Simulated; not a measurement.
A relaxation computed with an electronic-structure code, from input to last step.

```yaml
crystal:
  lattice:
    - [7.6787604984, 0.0, -0.0547782483]
    - [0.0, 7.7196492013, 0.0]
    - [-1.8645332644, -3.8598246007, 6.5173206419]
  atoms:
    - { symbol: Ta, position: [0.3231828415, 0.396077367, 0.792154734] }
    - { symbol: Ta, position: [0.3231828415, 0.896077367, 0.792154734] }
    - { symbol: Ta, position: [0.8231828415, 0.396077367, 0.792154734] }
    - { symbol: Ta, position: [0.8231828415, 0.896077367, 0.792154734] }
    - { symbol: Ta, position: [0.1768171585, 0.603922633, 0.207845266] }
    - { symbol: Ta, position: [0.1768171585, 0.103922633, 0.207845266] }
    - { symbol: Ta, position: [0.6768171585, 0.603922633, 0.207845266] }
    - { symbol: Ta, position: [0.6768171585, 0.103922633, 0.207845266] }
    - { symbol: Se, position: [0.3252726008, 0.6495345274, 0.7990690548] }
    - { symbol: O, position: [0.3252726008, 0.1495345274, 0.7990690548] }
    - { symbol: O, position: [0.8252726008, 0.6495345274, 0.7990690548] }
    - { symbol: O, position: [0.8252726008, 0.1495345274, 0.7990690548] }
    - { symbol: O, position: [0.1747273992, 0.3504654726, 0.2009309452] }
    - { symbol: O, position: [0.1747273992, 0.8504654726, 0.2009309452] }
    - { symbol: O, position: [0.6747273992, 0.3504654726, 0.2009309452] }
    - { symbol: O, position: [0.6747273992, 0.8504654726, 0.2009309452] }
    - { symbol: O, position: [0.0927510074, 0.9351474114, 0.8702948228] }
    - { symbol: O, position: [0.0927510074, 0.4351474114, 0.8702948228] }
    - { symbol: O, position: [0.5927510074, 0.9351474114, 0.8702948228] }
    - { symbol: O, position: [0.5927510074, 0.4351474114, 0.8702948228] }
    - { symbol: O, position: [0.4072489926, 0.0648525886, 0.1297051772] }
    - { symbol: O, position: [0.4072489926, 0.5648525886, 0.1297051772] }
    - { symbol: O, position: [0.9072489926, 0.0648525886, 0.1297051772] }
    - { symbol: O, position: [0.9072489926, 0.5648525886, 0.1297051772] }
    - { symbol: O, position: [0.25, 0.75, 0.5] }
    - { symbol: O, position: [0.25, 0.25, 0.5] }
    - { symbol: O, position: [0.75, 0.75, 0.5] }
    - { symbol: O, position: [0.75, 0.25, 0.5] }
  host:
    lattice:
      - [3.8393802492, 0.0, -0.0273891241]
      - [0.0, 3.8598246007, 0.0]
      - [-1.8645332644, 0.0, 6.5173206419]
    atoms:
      - { symbol: Ta, position: [0.646365683, 0.0, 0.792154734] }
      - { symbol: Ta, position: [0.353634317, 0.0, 0.207845266] }
      - { symbol: O, position: [0.6505452015, 0.5, 0.7990690548] }
      - { symbol: O, position: [0.3494547985, 0.5, 0.2009309452] }
      - { symbol: O, position: [0.1855020149, 0.0, 0.8702948228] }
      - { symbol: O, position: [0.8144979851, 0.0, 0.1297051772] }
      - { symbol: O, position: [0.5, 0.0, 0.5] }
basis:
  ecutwfc: 420
  xc_grid: 2
kpoints:
  mp_grid: { grid: [2, 2, 2], shift: [0.0, 0.0, 0.0] }
hamiltonian:
  xc: pbesol
scf:
  occupations: { method: gaussian, width: 0.01 }
output:
  forces: true
  stress: false
  eigenvalues: true
  charged_corrections: { defect_position: [0.3252726, 0.64953453, 0.79906905] }
  write_density: true
  write_potential: true
  elf: true
  volumetric_format: npy
relax:
  adjacent_minimum: "off"
  f_tol: 0.025
  max_steps: 45
```

```bash
dft run input.yaml --threads 4 --pin off --max-ram 10240MiB --backend cpu --events-out ev --progress --plain --runs-dir out
```

These are results of an electronic-structure code, DFT PBEsol, scalar-relativistic, plane waves, PAW, not measurements.

The cell holds a point defect: Se on a O site (n), neutral.

Of 24 frames 7 are shown, positions in Å and forces in eV/Å; the SCF threshold varies from step to step.

```xyz
28
Lattice="7.6788 0.0000 -0.0548 0.0000 7.7196 0.0000 -1.8645 -3.8598 6.5173" Properties=species:S:1:pos:R:3:forces:R:3 pbc="T T T" step=1 free_energy_over_end_meV_per_atom=293.11
Ta    1.0046    0.0000    5.1450   -0.1036  -21.4046   -1.2875
Ta    1.0046    3.8598    5.1450   -0.1036   21.4046   -1.2875
Ta    4.8440    0.0000    5.1176   -0.0109   -0.1862    0.0310
Ta    4.8440    3.8598    5.1176   -0.0109    0.1862    0.0310
Ta    0.9702    3.8598    1.3449   -0.0048   -0.1553    0.1551
Ta    0.9702    0.0000    1.3449   -0.0048    0.1553    0.1551
Ta    4.8096    3.8598    1.3175    0.0169   -0.2377    0.0734
Ta    4.8096    0.0000    1.3175    0.0169    0.2377    0.0734
Se    1.0078    1.9299    5.1900    0.1229    0.0000    1.5871
O     1.0078   -1.9299    5.1900    0.0604    0.0000    0.8281
O     4.8472    1.9299    5.1626    0.0065    0.0000    0.0165
O     4.8472   -1.9299    5.1626    0.0063    0.0000    0.0407
O     0.9670    1.9299    1.3000   -0.0155    0.0000    0.0050
O     0.9670    5.7897    1.3000    0.0604    0.0000   -0.1649
O     4.8064    1.9299    1.2726    0.0092    0.0000   -0.0245
O     4.8064    5.7897    1.2726   -0.0693    0.0000   -0.1516
O    -0.9105    3.8598    5.6669   -0.5468    0.1680    0.1652
O    -0.9105    0.0000    5.6669   -0.5468   -0.1680    0.1652
O     2.9289    3.8598    5.6395    0.5636    0.1682    0.1653
O     2.9289    0.0000    5.6395    0.5636   -0.1682    0.1653
O     2.8853    0.0000    0.8230    0.0161    0.1171    0.3638
O     2.8853    3.8598    0.8230    0.0161   -0.1171    0.3638
O     6.7247    0.0000    0.7956   -0.0138   -0.0139    0.0176
O     6.7247    3.8598    0.7956   -0.0138    0.0139    0.0176
O     0.9874    3.8598    3.2450   -0.0072    0.1704   -0.7122
O     0.9874    0.0000    3.2450   -0.0072   -0.1704   -0.7122
O     4.8268    3.8598    3.2176    0.0000   -0.0042   -0.0410
O     4.8268    0.0000    3.2176    0.0000    0.0042   -0.0410
28
Lattice="7.6788 0.0000 -0.0548 0.0000 7.7196 0.0000 -1.8645 -3.8598 6.5173" Properties=species:S:1:pos:R:3:forces:R:3 pbc="T T T" step=5 free_energy_over_end_meV_per_atom=75.78
Ta    1.0002   -0.2290    5.0476   -0.0732   -0.6692   -1.0006
Ta    1.0002    4.0888    5.0476   -0.0732    0.6692   -1.0006
Ta    4.8348   -0.0159    5.0900   -0.1961    0.0412   -0.0044
Ta    4.8348    3.8757    5.0900   -0.1961   -0.0412   -0.0044
Ta    0.9656    3.8592    1.2846    0.3501   -0.2063   -0.4793
Ta    0.9656    0.0006    1.2846    0.3501    0.2063   -0.4793
Ta    4.8084    3.8438    1.2987   -0.3540   -0.1446    0.0033
Ta    4.8084    0.0160    1.2987   -0.3540    0.1446    0.0033
Se    1.0635    1.9299    5.6282    0.0221    0.0000    0.0141
O     1.0404   -1.9299    5.6997   -0.0087    0.0000    0.2292
O     4.8480    1.9299    5.1697    0.0244    0.0000   -0.0830
O     4.8471   -1.9299    5.0968    0.0332    0.0000   -0.0163
O     0.8757    1.9299    1.4296   -0.1611    0.0000    0.2365
O     1.0154    5.7897    1.0628   -0.0881    0.0000    0.0313
O     4.8981    1.9299    1.2969    0.2089    0.0000    0.0350
O     4.7536    5.7897    1.1920    0.1438    0.0000    0.0492
O    -0.9240    4.0443    5.6231    0.2373   -0.1540   -0.0062
O    -0.9240   -0.1845    5.6231    0.2373    0.1540   -0.0062
O     2.9379    4.0345    5.6087   -0.0182   -0.1643   -0.1841
O     2.9379   -0.1746    5.6087   -0.0182    0.1643   -0.1841
O     2.8846    0.1562    0.8724   -0.1176   -0.3275    0.6789
O     2.8846    3.7036    0.8724   -0.1176    0.3275    0.6789
O     6.7188   -0.0300    0.7655    0.1005   -0.0584   -0.1008
O     6.7188    3.8898    0.7655    0.1005    0.0584   -0.1008
O     0.9737    4.1429    3.1659   -0.0378    0.0117    0.8312
O     0.9737   -0.2830    3.1659   -0.0378   -0.0117    0.8312
O     4.8288    3.8674    3.1934    0.0218    0.0017    0.0138
O     4.8288   -0.0076    3.1934    0.0218   -0.0017    0.0138
28
Lattice="7.6788 0.0000 -0.0548 0.0000 7.7196 0.0000 -1.8645 -3.8598 6.5173" Properties=species:S:1:pos:R:3:forces:R:3 pbc="T T T" step=9 free_energy_over_end_meV_per_atom=61.51
Ta    0.9851   -0.2967    4.9995   -0.1918   -0.0513    0.1766
Ta    0.9851    4.1565    4.9995   -0.1918    0.0513    0.1766
Ta    4.8051   -0.0159    5.0965    0.1547   -0.0240    0.2490
Ta    4.8051    3.8757    5.0965    0.1547    0.0240    0.2490
Ta    0.9720    3.8625    1.2666   -0.2169   -0.1163   -0.2241
Ta    0.9720   -0.0027    1.2666   -0.2169    0.1163   -0.2241
Ta    4.7987    3.8494    1.3175    0.2231   -0.0683   -0.0400
Ta    4.7987    0.0104    1.3175    0.2231    0.0683   -0.0400
Se    1.0798    1.9299    5.4074    0.0307    0.0000   -0.0746
O     1.0206   -1.9299    5.8670    0.0215    0.0000    0.1171
O     4.8710    1.9299    5.0969    0.0417    0.0000   -0.0576
O     4.8890   -1.9299    5.0417    0.0736    0.0000   -0.0924
O     0.8561    1.9299    1.5702    0.0562    0.0000    0.0277
O     0.9666    5.7897    1.0573   -0.0116    0.0000    0.0142
O     4.9589    1.9299    1.2668   -0.0691    0.0000   -0.0630
O     4.8621    5.7897    1.1636    0.0315    0.0000   -0.0862
O    -0.8999    4.0405    5.6554    0.0362   -0.0235    0.0905
O    -0.8999   -0.1807    5.6554    0.0362    0.0235    0.0905
O     2.9161    4.0463    5.5522    0.0155   -0.0092   -0.0344
O     2.9161   -0.1865    5.5522    0.0155    0.0092   -0.0344
O     2.8894    0.0525    1.0423   -0.1289   -0.0099   -0.0013
O     2.8894    3.8073    1.0423   -0.1289    0.0099   -0.0013
O     6.7228   -0.0186    0.7088    0.0391   -0.0044   -0.0874
O     6.7228    3.8784    0.7088    0.0391    0.0044   -0.0874
O     0.8805    4.2658    3.1804   -0.0214    0.0215   -0.2432
O     0.8805   -0.4060    3.1804   -0.0214   -0.0215   -0.2432
O     4.8779    3.8713    3.1832    0.0031   -0.0002    0.2217
O     4.8779   -0.0115    3.1832    0.0031    0.0002    0.2217
28
Lattice="7.6788 0.0000 -0.0548 0.0000 7.7196 0.0000 -1.8645 -3.8598 6.5173" Properties=species:S:1:pos:R:3:forces:R:3 pbc="T T T" step=13 free_energy_over_end_meV_per_atom=51.33
Ta    0.9382   -0.3281    5.0505   -0.0392    0.4192    0.2500
Ta    0.9382    4.1879    5.0505   -0.0392   -0.4192    0.2500
Ta    4.7922   -0.0219    5.1393   -0.0725    0.0127   -0.1043
Ta    4.7922    3.8818    5.1393   -0.0725   -0.0127   -0.1043
Ta    0.9659    3.8844    1.3106   -0.0438    0.0843    0.1542
Ta    0.9659   -0.0245    1.3106   -0.0438   -0.0843    0.1542
Ta    4.7954    3.8566    1.3465   -0.0397    0.0121   -0.0630
Ta    4.7954    0.0033    1.3465   -0.0397   -0.0121   -0.0630
Se    1.3148    1.9299    4.8135    0.1543    0.0000   -0.4576
O     1.0049   -1.9299    6.0000   -0.0174    0.0000   -0.3585
O     4.8964    1.9299    5.0986   -0.0965    0.0000    0.0517
O     5.0085   -1.9299    5.0156   -0.0050    0.0000    0.0956
O     0.9137    1.9299    1.5993    0.0092    0.0000    0.0060
O     0.9170    5.7897    1.0291   -0.0561    0.0000    0.0586
O     4.8703    1.9299    1.2591    0.0127    0.0000    0.1161
O     4.8926    5.7897    1.1056    0.0033    0.0000    0.0749
O    -0.8860    3.9790    5.7048    0.0647   -0.1071   -0.0740
O    -0.8860   -0.1192    5.7048    0.0647    0.1071   -0.0740
O     2.9172    4.1013    5.5519    0.0471   -0.0052    0.1198
O     2.9172   -0.2415    5.5519    0.0471    0.0052    0.1198
O     2.8784   -0.0486    1.0345    0.0295   -0.0600   -0.1451
O     2.8784    3.9084    1.0345    0.0295    0.0600   -0.1451
O     6.7149    0.0233    0.7229    0.0537    0.0245    0.0435
O     6.7149    3.8365    0.7229    0.0537   -0.0245    0.0435
O     0.8083    4.3574    3.2074    0.0174    0.1075    0.0361
O     0.8083   -0.4975    3.2074    0.0174   -0.1075    0.0361
O     4.8660    3.8725    3.2088   -0.0196    0.0188   -0.0151
O     4.8660   -0.0127    3.2088   -0.0196   -0.0188   -0.0151
28
Lattice="7.6788 0.0000 -0.0548 0.0000 7.7196 0.0000 -1.8645 -3.8598 6.5173" Properties=species:S:1:pos:R:3:forces:R:3 pbc="T T T" step=16 free_energy_over_end_meV_per_atom=26.67
Ta    0.9091   -0.2012    5.1139    0.0114    0.1454    0.2710
Ta    0.9091    4.0611    5.1139    0.0114   -0.1454    0.2710
Ta    4.7770   -0.0197    5.1411   -0.0809    0.0098   -0.0657
Ta    4.7770    3.8796    5.1411   -0.0809   -0.0098   -0.0657
Ta    0.9424    3.9067    1.3764   -0.1653    0.0524    0.1668
Ta    0.9424   -0.0468    1.3764   -0.1653   -0.0524    0.1668
Ta    4.7836    3.8594    1.3345   -0.0177   -0.0256   -0.0141
Ta    4.7836    0.0004    1.3345   -0.0177    0.0256   -0.0141
Se    1.6693    1.9299    4.3565    0.3899    0.0000   -0.1242
O     1.0197   -1.9299    5.8229    0.0768    0.0000   -0.7435
O     4.8435    1.9299    5.1367    0.0244    0.0000    0.0612
O     5.0382   -1.9299    5.0921    0.0752    0.0000    0.0956
O     0.9529    1.9299    1.5748    0.0847    0.0000   -0.1534
O     0.8691    5.7897    1.0566    0.0798    0.0000   -0.0066
O     4.8264    1.9299    1.3190   -0.0422    0.0000    0.1206
O     4.9073    5.7897    1.1414    0.0167    0.0000    0.0877
O    -0.8968    3.8564    5.7000    0.0116   -0.1275   -0.0793
O    -0.8968    0.0034    5.7000    0.0116    0.1275   -0.0793
O     2.9291    4.0861    5.6494    0.0123   -0.0442    0.1529
O     2.9291   -0.2263    5.6494    0.0123    0.0442    0.1529
O     2.8601   -0.0974    0.9302    0.0320   -0.0292   -0.1596
O     2.8601    3.9573    0.9302    0.0320    0.0292   -0.1596
O     6.7235    0.0468    0.7673    0.0249    0.0232    0.1097
O     6.7235    3.8130    0.7673    0.0249   -0.0232    0.1097
O     0.7991    4.3849    3.2528   -0.0926   -0.0463   -0.0288
O     0.7991   -0.5251    3.2528   -0.0926    0.0463   -0.0288
O     4.8092    3.8918    3.2222   -0.0885    0.0259   -0.0222
O     4.8092   -0.0319    3.2222   -0.0885   -0.0259   -0.0222
28
Lattice="7.6788 0.0000 -0.0548 0.0000 7.7196 0.0000 -1.8645 -3.8598 6.5173" Properties=species:S:1:pos:R:3:forces:R:3 pbc="T T T" step=20 free_energy_over_end_meV_per_atom=0.37
Ta    0.9365   -0.0759    5.1769   -0.0425   -0.0816   -0.1074
Ta    0.9365    3.9358    5.1769   -0.0425    0.0816   -0.1074
Ta    4.7887   -0.0207    5.1413    0.0535   -0.0210   -0.0631
Ta    4.7887    3.8805    5.1413    0.0535    0.0210   -0.0631
Ta    0.8719    3.8905    1.4216    0.0789    0.0239    0.0516
Ta    0.8719   -0.0307    1.4216    0.0789   -0.0239    0.0516
Ta    4.7493    3.8517    1.3457    0.1310   -0.0404    0.0984
Ta    4.7493    0.0081    1.3457    0.1310    0.0404    0.0984
Se    2.0110    1.9299    4.2601    0.0785    0.0000    0.0658
O     1.1210   -1.9299    5.1060    0.0427    0.0000    0.0121
O     4.8618    1.9299    5.2226   -0.0476    0.0000   -0.0758
O     5.1138   -1.9299    5.2144   -0.0204    0.0000    0.0139
O     1.0680    1.9299    1.4279   -0.0052    0.0000   -0.0233
O     1.1301    5.7897    1.2329   -0.0205    0.0000    0.0112
O     4.9127    1.9299    1.5084   -0.0528    0.0000    0.0129
O     4.8751    5.7897    1.2827   -0.0009    0.0000    0.0113
O    -0.8966    3.7452    5.6619   -0.0277   -0.0073    0.0607
O    -0.8966    0.1146    5.6619   -0.0277    0.0073    0.0607
O     2.9582    4.1118    5.7638   -0.0278   -0.0530    0.0008
O     2.9582   -0.2519    5.7638   -0.0278    0.0530    0.0008
O     2.8762   -0.0084    0.7773   -0.0698    0.0650    0.0026
O     2.8762    3.8683    0.7773   -0.0698   -0.0650    0.0026
O     6.7177   -0.0026    0.8183   -0.0763    0.0004   -0.0687
O     6.7177    3.8624    0.8183   -0.0763   -0.0004   -0.0687
O     0.5571    4.1008    3.2406   -0.0118    0.0062   -0.0237
O     0.5571   -0.2410    3.2406   -0.0118   -0.0062   -0.0237
O     4.5939    3.9325    3.2629    0.0050   -0.0143    0.0350
O     4.5939   -0.0726    3.2629    0.0050    0.0143    0.0350
28
Lattice="7.6788 0.0000 -0.0548 0.0000 7.7196 0.0000 -1.8645 -3.8598 6.5173" Properties=species:S:1:pos:R:3:forces:R:3 pbc="T T T" step=24 free_energy_over_end_meV_per_atom=0.00
Ta    0.9309   -0.0821    5.1671    0.0124    0.0075   -0.0024
Ta    0.9309    3.9419    5.1671    0.0124   -0.0075   -0.0024
Ta    4.7900   -0.0207    5.1381   -0.0003   -0.0079   -0.0041
Ta    4.7900    3.8805    5.1381   -0.0003    0.0079   -0.0041
Ta    0.8760    3.8896    1.4240   -0.0033    0.0022    0.0052
Ta    0.8760   -0.0298    1.4240   -0.0033   -0.0022    0.0052
Ta    4.7555    3.8499    1.3461   -0.0030    0.0041    0.0065
Ta    4.7555    0.0100    1.3461   -0.0030   -0.0041    0.0065
Se    2.0191    1.9299    4.2778   -0.0043    0.0000    0.0096
O     1.1569   -1.9299    5.0812   -0.0018    0.0000   -0.0053
O     4.8697    1.9299    5.1915   -0.0016    0.0000    0.0005
O     5.1121   -1.9299    5.2152    0.0037    0.0000   -0.0051
O     1.0529    1.9299    1.4365    0.0060    0.0000   -0.0022
O     1.1523    5.7897    1.2583    0.0012    0.0000    0.0015
O     4.9233    1.9299    1.5157   -0.0008    0.0000   -0.0058
O     4.8605    5.7897    1.2847    0.0029    0.0000    0.0005
O    -0.8965    3.7473    5.6786   -0.0005    0.0035    0.0062
O    -0.8965    0.1125    5.6786   -0.0005   -0.0035    0.0062
O     2.9582    4.0982    5.7618    0.0051   -0.0016    0.0001
O     2.9582   -0.2384    5.7618    0.0051    0.0016    0.0001
O     2.8753    0.0217    0.7791   -0.0140    0.0059   -0.0037
O     2.8753    3.8381    0.7791   -0.0140   -0.0059   -0.0037
O     6.7180   -0.0151    0.8091    0.0041   -0.0036   -0.0072
O     6.7180    3.8750    0.8091    0.0041    0.0036   -0.0072
O     0.5234    4.0924    3.2418    0.0005    0.0030   -0.0047
O     0.5234   -0.2326    3.2418    0.0005   -0.0030   -0.0047
O     4.5955    3.9370    3.2617   -0.0038   -0.0011    0.0074
O     4.5955   -0.0771    3.2617   -0.0038    0.0011    0.0074
```

The run took 3.6 min on 4 threads of Arm Neoverse V1, on a shared host, peak memory 1.5 GiB.

Spin–orbit coupling is left out, which can shift energies with elements as heavy as these.